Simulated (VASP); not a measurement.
A run of VASP 6.6.1:

The input INCAR:

```
SYSTEM = CuI
PREC = Accurate ; ENCUT = 450
EDIFF = 1E-6 ; ISMEAR = 0
SIGMA = 0.02 ; LREAL = .FALSE.
LASPH = .TRUE. ; NELM = 80
ALGO = Normal ; ISIF = 2
LWAVE = .FALSE. ; LCHARG = .FALSE.
GGA = PE
```

File KPOINTS:

```
Automatic mesh
0
G
  3 3 2
  0 0 0
```

File POSCAR:

```
CuI
1.0
    4.3100000000      0.0000000000      0.0000000000
   -2.1550000000      3.7325694903      0.0000000000
    0.0000000000      0.0000000000      7.0900000000
I Cu
2 2
Direct
    0.6666666667      0.3333333333      0.8850000000
    0.3333333333      0.6666666667      0.3850000000
    0.6666666667      0.3333333333      0.5000000000
    0.3333333333      0.6666666667      0.0000000000
```

Potentials or basis: VASP PAW PBE potentials, release 64 (I_GW, Cu_GW).

Launch:

```console
$ cat potpaw_PBE.64/I_GW/POTCAR potpaw_PBE.64/Cu_GW/POTCAR > POTCAR
$ mpirun -np 1 vasp_std > vasp.out
```

Hardware: 1 thread of Intel(R) Xeon(R) 6975P-C (Granite Rapids), with other jobs on the host.

Question: How long does it take, and how much memory?

Answer: It took 12 s on 1 thread of Intel(R) Xeon(R) 6975P-C (Granite Rapids), on a shared host, peak memory 0.2 GiB. Counts: scf iterations 15, k points 6.
